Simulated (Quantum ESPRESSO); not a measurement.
# TiAs (P6_3/mmc) in Quantum ESPRESSO: a series of runs

Aim: see how the results for TiAs move with the level of theory and the settings. Levels: LDA, r2SCAN. Tasks: band structure, single point, equation of state.

Everything below comes from runs of Quantum ESPRESSO 7.5. Logs are shortened: lines on timing, memory, paths and dates and some standing lists are left out, and cuts for length are marked.

**1. The crystal as given**

It takes space group P6_3/mmc (No. 194, hexagonal). The conventional cell has a = 3.680 Å, b = 3.680 Å, c = 6.024 Å, α = 90.00°, β = 90.00°, γ = 120.00°. As (site symmetry -6m2) has 6 Ti at 2.60 Å as nearest neighbours. Around Ti (site symmetry -3m) lie 6 As at 2.60 Å.

The cell is a database's computed one.

**2. Band structure, LDA**

pw.in reads:

```
&CONTROL
  calculation = 'scf'
  prefix = 'pwscf'
  outdir = './tmp'
  pseudo_dir = './pseudo'
  tprnfor = .true.
  tstress = .true.
  disk_io = 'low'
/
&SYSTEM
  ibrav = 0
  celldm(1) = 8
  nat = 4
  ntyp = 2
  ecutwfc = 45
  ecutrho = 360
  nbnd = 25
  occupations = 'smearing'
  smearing = 'fd'
  degauss = 0.00367493
/
&ELECTRONS
  conv_thr = 8d-10
  electron_maxstep = 120
  mixing_beta = 0.5
/
ATOMIC_SPECIES
As    74.9216 as_lda_v1.uspp.F.UPF
Ti    47.8670 ti_lda_v1.4.uspp.F.UPF
CELL_PARAMETERS alat
  0.8693183083036   0.0000000000000   0.0000000000000
 -0.4346591541518   0.7528517389669   0.0000000000000
  0.0000000000000   0.0000000000000   1.4228851214419
ATOMIC_POSITIONS crystal
As     0.3333333333    0.6666666667    0.2500000000
As     0.6666666667    0.3333333333    0.7500000000
Ti     0.0000000000    0.0000000000    0.0000000000
Ti     0.0000000000    0.0000000000    0.5000000000
K_POINTS automatic
8 8 5 0 0 0
```

bands.in reads:

```
&CONTROL
  calculation = 'bands'
  prefix = 'pwscf'
  outdir = './tmp'
  pseudo_dir = './pseudo'
  disk_io = 'low'
  verbosity = 'high'
/
&SYSTEM
  ibrav = 0
  celldm(1) = 8
  nat = 4
  ntyp = 2
  ecutwfc = 45
  ecutrho = 360
  nbnd = 25
  occupations = 'smearing'
  smearing = 'fd'
  degauss = 0.00367493
/
&ELECTRONS
  conv_thr = 1d-08
  electron_maxstep = 120
  mixing_beta = 0.5
  diago_full_acc = .true.
  startingwfc = 'random'
/
ATOMIC_SPECIES
As    74.9216 as_lda_v1.uspp.F.UPF
Ti    47.8670 ti_lda_v1.4.uspp.F.UPF
CELL_PARAMETERS alat
  0.8693183083036   0.0000000000000   0.0000000000000
 -0.4346591541518   0.7528517389669   0.0000000000000
  0.0000000000000   0.0000000000000   1.4228851214419
ATOMIC_POSITIONS crystal
As     0.3333333333    0.6666666667    0.2500000000
As     0.6666666667    0.3333333333    0.7500000000
Ti     0.0000000000    0.0000000000    0.0000000000
Ti     0.0000000000    0.0000000000    0.5000000000
K_POINTS crystal
60
 0.0000000000  0.0000000000  0.0000000000 1
 0.0625000000  0.0000000000  0.0000000000 1
 0.1250000000  0.0000000000  0.0000000000 1
 0.1875000000  0.0000000000  0.0000000000 1
 0.2500000000  0.0000000000  0.0000000000 1
 0.3125000000  0.0000000000  0.0000000000 1
 0.3750000000  0.0000000000  0.0000000000 1
 0.4375000000  0.0000000000  0.0000000000 1
 0.5000000000  0.0000000000  0.0000000000 1
 0.4583333333  0.0833333333  0.0000000000 1
 0.4166666667  0.1666666667  0.0000000000 1
 0.3750000000  0.2500000000  0.0000000000 1
 0.3333333333  0.3333333333  0.0000000000 1
 0.2962962963  0.2962962963  0.0000000000 1
 0.2592592593  0.2592592593  0.0000000000 1
 0.2222222222  0.2222222222  0.0000000000 1
 0.1851851852  0.1851851852  0.0000000000 1
 0.1481481481  0.1481481481  0.0000000000 1
 0.1111111111  0.1111111111  0.0000000000 1
 0.0740740741  0.0740740741  0.0000000000 1
 0.0370370370  0.0370370370  0.0000000000 1
 0.0000000000  0.0000000000  0.0000000000 1
 0.0000000000  0.0000000000  0.1250000000 1
 0.0000000000  0.0000000000  0.2500000000 1
 0.0000000000  0.0000000000  0.3750000000 1
 0.0000000000  0.0000000000  0.5000000000 1
 0.0625000000  0.0000000000  0.5000000000 1
 0.1250000000  0.0000000000  0.5000000000 1
 0.1875000000  0.0000000000  0.5000000000 1
 0.2500000000  0.0000000000  0.5000000000 1
 0.3125000000  0.0000000000  0.5000000000 1
 0.3750000000  0.0000000000  0.5000000000 1
 0.4375000000  0.0000000000  0.5000000000 1
 0.5000000000  0.0000000000  0.5000000000 1
 0.4666666667  0.0666666667  0.5000000000 1
 0.4333333333  0.1333333333  0.5000000000 1
 0.4000000000  0.2000000000  0.5000000000 1
 0.3666666667  0.2666666667  0.5000000000 1
 0.3333333333  0.3333333333  0.5000000000 1
 0.3000000000  0.3000000000  0.5000000000 1
 0.2666666667  0.2666666667  0.5000000000 1
 0.2333333333  0.2333333333  0.5000000000 1
 0.2000000000  0.2000000000  0.5000000000 1
 0.1666666667  0.1666666667  0.5000000000 1
 0.1333333333  0.1333333333  0.5000000000 1
 0.1000000000  0.1000000000  0.5000000000 1
 0.0666666667  0.0666666667  0.5000000000 1
 0.0333333333  0.0333333333  0.5000000000 1
 0.0000000000  0.0000000000  0.5000000000 1
 0.5000000000  0.0000000000  0.5000000000 1
 0.5000000000  0.0000000000  0.4000000000 1
 0.5000000000  0.0000000000  0.3000000000 1
 0.5000000000  0.0000000000  0.2000000000 1
 0.5000000000  0.0000000000  0.1000000000 1
 0.5000000000  0.0000000000  0.0000000000 1
 0.3333333333  0.3333333333  0.0000000000 1
 0.3333333333  0.3333333333  0.1250000000 1
 0.3333333333  0.3333333333  0.2500000000 1
 0.3333333333  0.3333333333  0.3750000000 1
 0.3333333333  0.3333333333  0.5000000000 1
```

Potentials or basis: GBRV 1.5 LDA.

The run is started by

```
OMP_NUM_THREADS=1 mpirun -n 2 pw.x -nk 2 -in pw.in > pw.out
OMP_NUM_THREADS=1 mpirun -n 2 pw.x -nk 2 -in bands.in > bands.out
```

pw.out:

```text
This program is part of the open-source Quantum ESPRESSO suite
     for quantum simulation of materials; please cite
         "P. Giannozzi et al., J. Phys.:Condens. Matter 21 395502 (2009);
         "P. Giannozzi et al., J. Phys.:Condens. Matter 29 465901 (2017);
         "P. Giannozzi et al., J. Chem. Phys. 152 154105 (2020);
     in publications or presentations arising from this work. More details at

     Message from routine setup:
     using ibrav=0 with symmetry is DISCOURAGED, use correct ibrav instead

     K-points division:     npool     =       2
     Subspace diagonalization in iterative solution of the eigenvalue problem:
     a serial algorithm will be used

     G-vector sticks info
     --------------------
     sticks:   dense  smooth     PW     G-vecs:    dense   smooth      PW
     Sum        1189     595    187                54885    19459    3141

     Using Slab Decomposition

     bravais-lattice index     =            0
     lattice parameter (alat)  =       8.0000  a.u.
     unit-cell volume          =     476.7910 (a.u.)^3
     number of atoms/cell      =            4
     number of atomic types    =            2
     number of electrons       =        34.00
     number of Kohn-Sham states=           25
     kinetic-energy cutoff     =      45.0000  Ry
     charge density cutoff     =     360.0000  Ry
     scf convergence threshold =      8.0E-10
     mixing beta               =       0.5000
     number of iterations used =            8  plain     mixing
     Exchange-correlation=  SLA  PZ   NOGX NOGC
                           (   1   1   0   0   0   0   0)

     celldm(1)=   8.000000  celldm(2)=   0.000000  celldm(3)=   0.000000
     celldm(4)=   0.000000  celldm(5)=   0.000000  celldm(6)=   0.000000

     crystal axes: (cart. coord. in units of alat)
               a(1) = (   0.869318   0.000000   0.000000 )
               a(2) = (  -0.434659   0.752852   0.000000 )
               a(3) = (   0.000000   0.000000   1.422885 )

     reciprocal axes: (cart. coord. in units 2 pi/alat)
               b(1) = (  1.150327  0.664141 -0.000000 )
               b(2) = (  0.000000  1.328283  0.000000 )
               b(3) = (  0.000000 -0.000000  0.702797 )

     PseudoPot. # 1 for As read from file:
     as_lda_v1.uspp.F.UPF
     Pseudo is Ultrasoft + core correction, Zval =  5.0
     Generated by new atomic code, or converted to UPF format
     Using radial grid of  875 points,  6 beta functions with:
                l(1) =   0
                l(2) =   0
                l(3) =   1
                l(4) =   1
                l(5) =   2
                l(6) =   2
     Q(r) pseudized with  8 coefficients,  rinner =    1.300   1.300   1.300
                                                       1.300   1.300

     PseudoPot. # 2 for Ti read from file:
     ti_lda_v1.4.uspp.F.UPF
     Pseudo is Ultrasoft + core correction, Zval = 12.0
     Generated by new atomic code, or converted to UPF format
     Using radial grid of  851 points,  6 beta functions with:
                l(1) =   0
                l(2) =   0
                l(3) =   1
                l(4) =   1
                l(5) =   2
                l(6) =   2
     Q(r) pseudized with  6 coefficients,  rinner =    1.000   1.000   1.000
                                                       1.000   1.000

     atomic species   valence    mass     pseudopotential
     As                5.00    74.92160     As( 1.00)
     Ti               12.00    47.86700     Ti( 1.00)

     24 Sym. Ops., with inversion, found (12 have fractional translation)

   Cartesian axes

     site n.     atom                  positions (alat units)
         1        As     tau(   1) = (  -0.0000000   0.5019012   0.3557213  )
         2        As     tau(   2) = (   0.4346592   0.2509506   1.0671638  )
         3        Ti     tau(   3) = (   0.0000000   0.0000000   0.0000000  )
         4        Ti     tau(   4) = (   0.0000000   0.0000000   0.7114426  )

     number of k points=    30  Fermi-Dirac smearing, width (Ry)=  0.0037
                       cart. coord. in units 2pi/alat
        k(    1) = (   0.0000000   0.0000000   0.0000000), wk =   0.0062500
        k(    2) = (   0.0000000   0.0000000   0.1405595), wk =   0.0125000
        k(    3) = (   0.0000000   0.0000000   0.2811190), wk =   0.0125000
        k(    4) = (   0.0000000   0.1660353   0.0000000), wk =   0.0375000
        k(    5) = (   0.0000000   0.1660353   0.1405595), wk =   0.0750000
        k(    6) = (   0.0000000   0.1660353   0.2811190), wk =   0.0750000
[... 22 lines left out ...]
        k(   29) = (   0.2875817   0.6641414   0.1405595), wk =   0.0750000
        k(   30) = (   0.2875817   0.6641414   0.2811190), wk =   0.0750000

     Dense  grid:    54885 G-vectors     FFT dimensions: (  45,  45,  72)

     Smooth grid:    19459 G-vectors     FFT dimensions: (  30,  30,  50)

     Check: negative core charge=   -0.000005

     Initial potential from superposition of free atoms

     starting charge      31.9995, renormalised to      34.0000

     negative rho (up, down):  1.240E-03 0.000E+00
     Starting wfcs are   28 randomized atomic wfcs

     Self-consistent Calculation

     iteration #  1     ecut=    45.00 Ry     beta= 0.50
     Davidson diagonalization with overlap
     ethr =  1.00E-02,  avg # of iterations =  3.1

     negative rho (up, down):  1.249E-03 0.000E+00

     total energy              =    -318.09318073 Ry
     estimated scf accuracy    <       0.72532726 Ry

     iteration #  2     ecut=    45.00 Ry     beta= 0.50
     Davidson diagonalization with overlap
     ethr =  2.13E-03,  avg # of iterations =  4.1

     negative rho (up, down):  1.021E-03 0.000E+00

     total energy              =    -318.18045334 Ry
     estimated scf accuracy    <       1.01711172 Ry
[... 55 lines left out ...]
     iteration #  9     ecut=    45.00 Ry     beta= 0.50
     Davidson diagonalization with overlap
     ethr =  2.97E-10,  avg # of iterations =  3.6

     negative rho (up, down):  8.465E-04 0.000E+00

     total energy              =    -318.37747263 Ry
     estimated scf accuracy    <       0.00000005 Ry

     iteration # 10     ecut=    45.00 Ry     beta= 0.50
     Davidson diagonalization with overlap
     ethr =  1.35E-10,  avg # of iterations =  2.7

     negative rho (up, down):  8.464E-04 0.000E+00

     End of self-consistent calculation

          k = 0.0000 0.0000 0.0000 (  2443 PWs)   bands (ev):

   -45.6468 -45.6174 -22.2666 -22.2666 -22.2498 -22.2351 -22.2351 -21.9613
    -1.7041   0.3777   5.1538   8.2323   8.2323   9.7413  10.8580  10.8580
    11.0203  11.0203  11.8915  11.9348  11.9348  12.5893  12.5893  14.1812
    16.3944

          k = 0.0000 0.0000 0.1406 (  2442 PWs)   bands (ev):

   -45.6440 -45.6202 -22.2636 -22.2636 -22.2381 -22.2381 -22.2228 -21.9894
    -1.5634   0.0706   5.6716   8.3753   8.3753   9.4765  10.3436  10.3436
    10.9640  10.9640  11.6058  12.0164  12.0164  13.1387  13.1387  13.5384
    16.1304

          k = 0.0000 0.0000 0.2811 (  2448 PWs)   bands (ev):

   -45.6367 -45.6276 -22.2558 -22.2558 -22.2460 -22.2460 -22.1515 -22.0624
    -1.1603  -0.5611   6.9074   8.3754   8.7972   8.7972   9.4738   9.4738
    11.2599  11.2599  11.6693  11.6693  11.7692  12.5500  14.2928  14.2928
    15.3789
[... 52 lines left out ...]
   -45.6397 -45.6162 -22.3213 -22.2876 -22.2772 -22.2492 -22.2081 -21.9819
    -0.2044   0.3841   6.0262   6.6779   7.9475   8.3638   8.5892   9.4839
     9.9185  11.5321  11.9133  12.2485  12.4733  12.9452  13.1945  13.9941
    15.2291

          k = 0.0000 0.4981 0.2811 (  2432 PWs)   bands (ev):

   -45.6325 -45.6235 -22.3109 -22.2980 -22.2686 -22.2579 -22.1389 -22.0525
    -0.0238   0.2016   6.0379   6.2713   8.4602   8.6561   8.7062   9.0739
    10.4253  11.0345  11.9570  12.1026  12.6284  12.8675  13.7217  14.2738
    14.6585

          k = 0.0000-0.6641 0.0000 (  2424 PWs)   bands (ev):

   -45.6418 -45.6127 -22.3352 -22.2918 -22.2829 -22.2478 -22.2316 -21.9536
     0.2147   0.3362   5.4392   7.4550   7.5996   8.1148   8.1929   9.5661
     9.7049  11.6474  12.1307  12.1423  12.3778  12.6076  13.0444  13.9851
    15.3154

          k = 0.0000-0.6641 0.1406 (  2416 PWs)   bands (ev):

   -45.6390 -45.6155 -22.3311 -22.2960 -22.2795 -22.2511 -22.2056 -21.9806
     0.2355   0.3334   5.4731   6.6934   8.2098   8.2740   8.2963   9.4794
     9.8143  11.5250  12.1714  12.3066  12.4229  12.7280  12.9499  14.1544
    15.0664

          k = 0.0000-0.6641 0.2811 (  2428 PWs)   bands (ev):

   -45.6317 -45.6228 -22.3203 -22.3068 -22.2708 -22.2599 -22.1368 -22.0509
     0.2806   0.3178   5.6361   6.0330   8.4439   8.5807   8.5906   9.0236
    10.4259  11.1021  12.2472  12.3317  12.5467  12.7323  13.4062  14.4275
    14.6460

          k = 0.1438 0.2491 0.0000 (  2445 PWs)   bands (ev):

   -45.6448 -45.6156 -22.2928 -22.2742 -22.2567 -22.2426 -22.2411 -21.9582
    -1.1481   0.4309   5.8611   7.7307   8.1862   8.6095   9.3947   9.4679
    10.1793  11.4461  12.0681  12.1361  12.5175  12.6345  14.0304  14.2554
    14.8623

          k = 0.1438 0.2491 0.1406 (  2440 PWs)   bands (ev):

   -45.6420 -45.6184 -22.2894 -22.2711 -22.2603 -22.2443 -22.2159 -21.9859
    -1.0302   0.2289   6.1177   7.9438   8.0940   8.4975   9.2247   9.3943
    10.5746  11.2572  11.7622  12.0430  12.5040  13.3066  13.7250  13.7574
    14.7055
[... 80 lines left out ...]
   -45.6385 -45.6150 -22.3187 -22.3005 -22.2851 -22.2693 -22.2038 -21.9797
     0.4156   0.4244   6.0605   6.6627   7.0772   8.0836   8.1791   8.5602
    11.2279  11.6216  11.8559  12.2356  12.5473  12.6745  12.9715  13.8109
    14.6576

          k = 0.2876 0.6641 0.2811 (  2413 PWs)   bands (ev):

   -45.6312 -45.6223 -22.3084 -22.2956 -22.2908 -22.2790 -22.1353 -22.0497
     0.4257   0.4293   6.2092   6.3964   7.3094   7.8507   8.4193   8.4302
    11.2084  11.3255  11.9617  12.3311  12.5030  12.7519  12.9639  13.3851
    15.4591

     the Fermi energy is    11.0864 ev

!    total energy              =    -318.37747263 Ry
     estimated scf accuracy    <          1.7E-10 Ry
     smearing contrib. (-TS)   =      -0.00260256 Ry
     internal energy E=F+TS    =    -318.37487008 Ry

     The total energy is F=E-TS. E is the sum of the following terms:
     one-electron contribution =    -100.92705014 Ry
     hartree contribution      =      62.88550252 Ry
     xc contribution           =     -98.21021464 Ry
     ewald contribution        =    -182.12310782 Ry

     convergence has been achieved in  10 iterations

     negative rho (up, down):  8.464E-04 0.000E+00

     Forces acting on atoms (cartesian axes, Ry/au):

     atom    1 type  1   force =     0.00000000    0.00000000    0.00000000
     atom    2 type  1   force =     0.00000000   -0.00000000   -0.00000000
     atom    3 type  2   force =     0.00000000    0.00000000   -0.00000000
     atom    4 type  2   force =     0.00000000   -0.00000000    0.00000000

     Total force =     0.000000     Total SCF correction =     0.000000

     Computing stress (Cartesian axis) and pressure

     negative rho (up, down):  8.464E-04 0.000E+00
          total   stress  (Ry/bohr**3)                   (kbar)     P=      -63.13
  -0.00045364  -0.00000000   0.00000000          -66.73       -0.00        0.00
  -0.00000000  -0.00045364   0.00000000           -0.00      -66.73        0.00
   0.00000000   0.00000000  -0.00038026            0.00        0.00      -55.94

=------------------------------------------------------------------------------=
   JOB DONE.
=------------------------------------------------------------------------------=
```

It took 68 s on 2 MPI ranks of Arm Neoverse V2, shared host; peak memory 0.32 GiB.

Results:

* Free energy: -4331.7462 eV
* Pressure: -6.3 GPa
* Band gap on the k mesh: none (metal or under the smearing width)

Stress tensor (GPa, compression positive):
```
-6.67  0.00  0.00
 0.00 -6.67  0.00
 0.00  0.00 -5.59
```

Levels at the corners of the path, in eV from the Fermi level:
```tsv
point	band 13	band 14	band 15	band 16	band 17	band 18	band 19	band 20	band 21	band 22
Γ	-2.85	-1.35	-0.23	-0.23	-0.07	-0.07	0.81	0.85	0.85	1.50
M	-3.49	-2.97	-2.89	-1.52	-1.38	0.56	1.04	1.06	1.29	1.52
K	-4.36	-3.08	-3.08	-2.24	0.28	0.87	0.87	0.98	0.98	1.62
Γ	-2.85	-1.35	-0.23	-0.23	-0.07	-0.07	0.81	0.85	0.85	1.50
A	-1.98	-1.98	-1.98	-1.98	0.37	0.37	0.37	0.37	1.02	1.02
L	-2.54	-2.54	-2.29	-2.29	-0.31	-0.31	1.21	1.21	1.55	1.55
H	-3.79	-3.79	-2.65	-2.65	0.23	0.23	0.95	0.95	1.81	1.81
A	-1.98	-1.98	-1.98	-1.98	0.37	0.37	0.37	0.37	1.02	1.02
L	-2.54	-2.54	-2.29	-2.29	-0.31	-0.31	1.21	1.21	1.55	1.55
M	-3.49	-2.97	-2.89	-1.52	-1.38	0.56	1.04	1.06	1.29	1.52
K	-4.36	-3.08	-3.08	-2.24	0.28	0.87	0.87	0.98	0.98	1.62
H	-3.79	-3.79	-2.65	-2.65	0.23	0.23	0.95	0.95	1.81	1.81
```

(Part 1 of 2 ends here.)
